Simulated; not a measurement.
EuS:

```
Eu S
1.0
     0.00000    2.97850    2.97850
     2.97850    0.00000    2.97850
     2.97850    2.97850    0.00000
Eu S
1 1
Cartesian
  0.0000 0.0000 0.0000
  2.9785 2.9785 2.9785
```

Base run:

```yaml
Program: an electronic-structure code
Functional: PBE
Potentials_or_basis: built-in PAW
Cutoff: "420 eV (not typed: the program's choice for these potentials)"
k_mesh: 8 × 8 × 8
Occupations: fermi-dirac, width 0.05 eV
Spin: collinear spin, ferromagnetic start
Starting_moments: "[7.0, 0.0] μB"
```

Its results: band gap on the k mesh none (metal or under the smearing width); pressure -2.5 GPa; net moment 6.98 μB per cell; site moments Eu +6.76; S -0.06 μB.

**Question.** The run is repeated on the same cell with these changes: functional from PBE to LDA. What comes out?

**Answer.** Band gap on the k mesh none (metal or under the smearing width); pressure -7.4 GPa; net moment 6.96 μB per cell; site moments Eu +6.74; S -0.05 μB.

LDA binds more tightly than PBE, so the same cell stands under less pressure.

Caveats: spin-orbit coupling is left out, which moves the levels of the heavy elements; a cell with one magnetic atom can't hold antiferromagnetic order, which such compounds often take; without U or exact exchange the f levels are misplaced, which can close gaps and shift moments and volumes; the PAW data sets come from PBE, with cores solved anew for the run's functional, which leaves a small shift of forces and pressure (some runs).

Wall times with 2 atoms in the input: PBE band structure, 7.9 s; LDA band structure, 11 s. They ran on one thread of Intel Xeon at 2.3 GHz. Launch command: `dft run input.yaml --threads 1 --pin off --max-ram 3584MiB --backend cpu --events-out ev --progress --plain --runs-dir out`. Each time covers all that its run computed. The hosts were shared with other jobs. The program was a development build.
